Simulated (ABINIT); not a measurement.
# TaC (Fm-3m) in ABINIT: further runs

One crystal, TaC, is run at these levels: AM05, LDA; tasks: band structure, equation of state.

All numbers are computed with ABINIT 10.8.3 (patched build); they aren't measurements. Logs are shortened: lines on timing, memory, paths and dates and some standing lists are left out, and cuts for length are marked. The log counts tension as positive stress, the text compression.

### 1 The structure

It takes space group Fm-3m (No. 225, cubic). Conventional cell: a = 4.446 Å, b = 4.446 Å, c = 4.446 Å, α = 90.00°, β = 90.00°, γ = 90.00°. Ta (site symmetry m-3m) is surrounded by 6 C at 2.22 Å. Around C (site symmetry m-3m) lie 6 Ta at 2.22 Å.

### 2 Band structure, AM05, spin-orbit coupling, no magnetisation

Contents of run.abi:

```
ndtset 2

pp_dirpath "./"
pseudos "Ta.GGA_PBE-JTH.xml, C.GGA_PBE-JTH.xml"

acell 3*1.0
rprim
     0.0000000000     4.2008611750     4.2008611750
     4.2008611750     0.0000000000     4.2008611750
     4.2008611750     4.2008611750     0.0000000000
ntypat 2
znucl 73 6
natom 2
typat 1 2
xred
     0.0000000000     0.0000000000     0.0000000000
     0.5000000000     0.5000000000     0.5000000000

ecut 20.0
pawecutdg 40.0

ixc -120135

occopt 3
tsmear 0.00183747

nspinor 2
nspden 1
pawspnorb 1

nstep 100

iomode 3
prtwf 0
prteig 0
prtebands 0
prtden1 1

kptopt1 4
ngkpt1 10 10 10
nshiftk1 1
shiftk1 0.0 0.0 0.0
nband1 26
tolvrs1 1.0e-9

iscf2 -2
getden2 1
nband2 34
nbdbuf2 2
tolwfr2 1.0e-12
kptopt2 -9
ndivsm2 5
prteig2 1
kptbounds2
     0.0000000000     0.0000000000     0.0000000000
     0.5000000000     0.0000000000     0.5000000000
     0.5000000000     0.2500000000     0.7500000000
     0.3750000000     0.3750000000     0.7500000000
     0.0000000000     0.0000000000     0.0000000000
     0.5000000000     0.5000000000     0.5000000000
     0.6250000000     0.2500000000     0.6250000000
     0.5000000000     0.2500000000     0.7500000000
     0.5000000000     0.5000000000     0.5000000000
     0.3750000000     0.3750000000     0.7500000000
```

Potentials or basis: JTH PAW PBE v2.0.

The run is started by

```sh
$ abinit run.abi > log 2>&1
```

run.abo:

```text
.Version 10.8.3 of ABINIT
 DATASET    1 : space group F4 3 2 (#209); Bravais cF (face-center cubic)
================================================================================
 Values of the parameters that define the memory need for DATASET  1.
     intxc =       0    ionmov =       0      iscf =      17    lmnmax =      18
     lnmax =       6     mgfft =      24  mpssoang =       3    mqgrid =    3001
     natom =       2  nloc_mem =       2    nspden =       1   nspinor =       2
    nsppol =       1      nsym =      24    n1xccc =       1    ntypat =       2
    occopt =       3   xclevel =       2
       mpw =         644          nfft =       13824          nkpt =          55
 PAW method is used; the additional fine FFT grid is defined by:
   mgfftf=        36    nfftf =     46656
================================================================================
================================================================================

 DATASET    2 : space group F4 3 2 (#209); Bravais cF (face-center cubic)
================================================================================
 Values of the parameters that define the memory need for DATASET  2.
     intxc =       0    ionmov =       0      iscf =      -2    lmnmax =      18
     lnmax =       6     mgfft =      24  mpssoang =       3    mqgrid =    3001
     natom =       2  nloc_mem =       2    nspden =       1   nspinor =       2
    nsppol =       1      nsym =      24    n1xccc =       1    ntypat =       2
    occopt =       3   xclevel =       2
       mpw =         648          nfft =       13824          nkpt =          87
 PAW method is used; the additional fine FFT grid is defined by:
   mgfftf=        36    nfftf =     46656
================================================================================
================================================================================

--------------------------------------------------------------------------------
------------- Echo of variables that govern the present computation ------------
--------------------------------------------------------------------------------
 -outvars: echo values of preprocessed input variables --------
            acell      1.0000000000E+00  1.0000000000E+00  1.0000000000E+00 Bohr
              amu      1.80947900E+02  1.20110000E+01
             ecut      2.00000000E+01 Hartree
           getden1          0
           getden2          1
             iscf1         17
             iscf2         -2
                       outvar_i_n : Printing only first  50 k-points.
              ixc     -120135
           jdtset        1    2
                       outvar_i_n : Printing only first  50 k-points.
           kptopt1          4
           kptopt2         -9
[... 1356 lines left out ...]
force_length_stats: {min: null, max: null, mean: null, }
...

 Integrated electronic density in atomic spheres:
 ------------------------------------------------
 Atom  Sphere_radius  Integrated_density
    1        2.41973         10.73193631
    2        1.50737          2.47270906

================================================================================

 ----iterations are completed or convergence reached----

 Mean square residual over all n,k,spin=   50.029E-14; max=  99.985E-14
 reduced coordinates (array xred) for    2 atoms
       0.000000000000      0.000000000000      0.000000000000
       0.500000000000      0.500000000000      0.500000000000

 cartesian coordinates (angstrom) at end:
    1      0.00000000000000     0.00000000000000     0.00000000000000
    2      2.22299999846909     2.22299999846909     2.22299999846909
 length scales=  1.000000000000  1.000000000000  1.000000000000 bohr
              =  0.529177210544  0.529177210544  0.529177210544 angstroms
 Eigenvalues (hartree) for nkpt=  87  k points:
 kpt#   1, nband= 34, wtk=  1.00000, kpt=  0.0000  0.0000  0.0000 (reduced coord)
  -2.35145   -2.35145   -1.30894   -1.30894   -1.01715   -1.01715   -1.01715   -1.01715
  -0.36700   -0.36700    0.12114    0.12114    0.12114    0.12114    0.13477    0.13477
   0.15560    0.15560    0.16372    0.16372    0.16372    0.16372    0.20242    0.20242
   0.20242    0.20242    0.42256    0.42256    0.54125    0.54125    1.05396    1.05396
   1.05396    1.05396
 kpt#   2, nband= 34, wtk=  1.00000, kpt=  0.0357  0.0000  0.0357 (reduced coord)
  -2.35142   -2.35142   -1.30906   -1.30906   -1.01750   -1.01750   -1.01730   -1.01730
  -0.36518   -0.36518    0.11537    0.11537    0.11810    0.11810    0.12966    0.12966
   0.13444    0.13444    0.16708    0.16708    0.17204    0.17204    0.20322    0.20322
   0.22817    0.22817    0.42617    0.42617    0.54589    0.54589    1.02157    1.02157
   1.04304    1.04304
 kpt#   3, nband= 34, wtk=  1.00000, kpt=  0.0714  0.0000  0.0714 (reduced coord)
  -2.35133   -2.35133   -1.30939   -1.30939   -1.01852   -1.01852   -1.01775   -1.01775
  -0.35984   -0.35984    0.09469    0.09469    0.10726    0.10726    0.11058    0.11058
   0.12075    0.12075    0.18374    0.18374    0.18896    0.18896    0.20584    0.20584
   0.26528    0.26528    0.43743    0.43743    0.55941    0.55941    0.97545    0.97545
[... 491 lines left out ...]
   0.45334    0.45334    0.56391    0.56391    0.62410    0.62410    0.68458    0.68458
   0.78896    0.78896
 kpt#  86, nband= 34, wtk=  1.00000, kpt=  0.3889  0.3889  0.7222 (reduced coord)
  -2.34920   -2.34920   -1.31744   -1.31744   -1.03980   -1.03980   -1.02993   -1.02993
  -0.25277   -0.25277   -0.05484   -0.05484   -0.00504   -0.00504    0.02821    0.02821
   0.16792    0.16792    0.28542    0.28542    0.32184    0.32184    0.41383    0.41383
   0.43302    0.43302    0.57243    0.57243    0.62267    0.62267    0.68758    0.68758
   0.81920    0.81920
 kpt#  87, nband= 34, wtk=  1.00000, kpt=  0.3750  0.3750  0.7500 (reduced coord)
  -2.34916   -2.34916   -1.31757   -1.31757   -1.03990   -1.03990   -1.03031   -1.03031
  -0.25882   -0.25882   -0.04311   -0.04311   -0.00283   -0.00283    0.03763    0.03763
   0.15414    0.15414    0.29189    0.29189    0.32562    0.32562    0.41116    0.41116
   0.41515    0.41515    0.56409    0.56409    0.62219    0.62219    0.70275    0.70275
   0.83692    0.83692

== END DATASET(S) ==============================================================
================================================================================

 -outvars: echo values of variables after computation  --------
            acell      1.0000000000E+00  1.0000000000E+00  1.0000000000E+00 Bohr
           etotal1    -6.4826821739E+01
            fcart1    -0.0000000000E+00 -0.0000000000E+00 -0.0000000000E+00
                      -0.0000000000E+00 -0.0000000000E+00 -0.0000000000E+00
            rprim      0.0000000000E+00  4.2008611750E+00  4.2008611750E+00
                       4.2008611750E+00  0.0000000000E+00  4.2008611750E+00
                       4.2008611750E+00  4.2008611750E+00  0.0000000000E+00
           strten1     1.0005505090E-04  1.0005505090E-04  1.0005505090E-04
                       0.0000000000E+00  0.0000000000E+00  0.0000000000E+00
           xangst      0.0000000000E+00  0.0000000000E+00  0.0000000000E+00
                       2.2229999985E+00  2.2229999985E+00  2.2229999985E+00
             xred      0.0000000000E+00  0.0000000000E+00  0.0000000000E+00
                       5.0000000000E-01  5.0000000000E-01  5.0000000000E-01
 Calculation completed.
```

Wall time 2.5 min (1 thread of Arm Neoverse V1, shared host); peak memory 0.15 GiB.

Results:

```
Free energy                                           : -1764.0277 eV
Pressure                                              : -2.9 GPa
Band gap on the k mesh                                : none (metal or under the smearing width)
Valence electrons inside the program's atomic spheres : Ta 10.73; C 2.47
```

Levels at the corners of the path, in eV from the Fermi level:
| point | band 12 | band 13 | band 14 | band 15 | band 16 | band 17 | band 18 | band 19 | band 20 | band 21 |
| --- | --- | --- | --- | --- | --- | --- | --- | --- | --- | --- |
| Γ | -1.44 | -1.44 | -1.44 | -1.07 | -1.07 | -0.51 | -0.51 | -0.28 | -0.28 | -0.28 |
| X | -4.60 | -4.57 | -4.57 | -1.80 | -1.80 | -1.40 | -1.40 | 2.68 | 2.68 | 3.98 |
| W | -5.25 | -5.20 | -5.20 | -4.66 | -4.66 | 1.69 | 1.69 | 1.72 | 1.72 | 4.20 |
| K | -5.91 | -4.82 | -4.82 | -3.72 | -3.72 | -0.55 | -0.55 | 3.20 | 3.20 | 4.12 |
| Γ | -1.44 | -1.44 | -1.44 | -1.07 | -1.07 | -0.51 | -0.51 | -0.28 | -0.28 | -0.28 |
| L | -8.73 | -5.49 | -5.49 | -5.36 | -5.36 | 2.77 | 2.77 | 2.80 | 2.80 | 3.89 |
| U | -5.91 | -4.82 | -4.82 | -3.72 | -3.72 | -0.55 | -0.55 | 3.20 | 3.20 | 4.12 |
| W | -5.25 | -5.20 | -5.20 | -4.66 | -4.66 | 1.69 | 1.69 | 1.72 | 1.72 | 4.20 |
| L | -8.73 | -5.49 | -5.49 | -5.36 | -5.36 | 2.77 | 2.77 | 2.80 | 2.80 | 3.89 |
| K | -5.91 | -4.82 | -4.82 | -3.72 | -3.72 | -0.55 | -0.55 | 3.20 | 3.20 | 4.12 |

Caveat: the PAW data sets were made with another functional, which shifts forces and pressure a little.

### 3 Equation of state, LDA

Contents of run.abi:

```
# Datasets: one volume each
ndtset 7
getwfk -1
scalecart1 3*0.9795861087
scalecart2 3*0.9864848297
scalecart3 3*0.9932883884
scalecart4 3*1.0000000000
scalecart5 3*1.0066227096
scalecart6 3*1.0131594038
scalecart7 3*1.0196128224

# Pseudopotentials
pp_dirpath "./"
pseudos "Ta.LDA_PW-JTH.xml, C.LDA_PW-JTH.xml"

# Structure
acell 3.1437967492 3.1437967492 3.1437967492 Angstrom
rprim
     0.0000000000     0.7071067812     0.7071067812
     0.7071067812     0.0000000000     0.7071067812
     0.7071067812     0.7071067812     0.0000000000
ntypat 2
znucl 73 6
natom 2
typat 1 2
xred
     0.0000000000     0.0000000000     0.0000000000
     0.5000000000     0.5000000000     0.5000000000

# Plane-wave basis
ecut 15.0
pawecutdg 30.0

# k points
kptopt 1
ngkpt 10 10 10
nshiftk 1
shiftk 0.0 0.0 0.0

# Exchange and correlation
ixc 7

# Bands and occupations
nband 13
occopt 3
tsmear 0.05 eV

# SCF cycle
nstep 100
tolvrs 1.0e-9

# Output
iomode 3
prtwf 1
prtden 0
prteig 0
prtebands 0
enunit 2
```

Potentials or basis: JTH PAW LDA v2.0.

The run is started by

```sh
$ abinit run.abi > log 2>&1
```

Wall time 48 s (1 thread of Arm Neoverse V1, shared host); peak memory 0.11 GiB.

It converged, with:

```
Equilibrium volume                      : 10.73 Å³/atom
Bulk modulus                            : 362 GPa
Pressure derivative of the bulk modulus : 4.4 (rough: it moves with the points fitted)
```

Energy against volume, from the lowest point:
```
volume (Å³/atom)  energy (meV/atom)
          10.326              18.65
          10.546               3.81
          10.766               0.00
          10.985               6.21
          11.205              21.48
          11.425              44.87
          11.645              75.24
```

Caveat: the cutoff is too short for stress, so the log's stress isn't used; pressures at fixed basis lie under the slope of the energies.
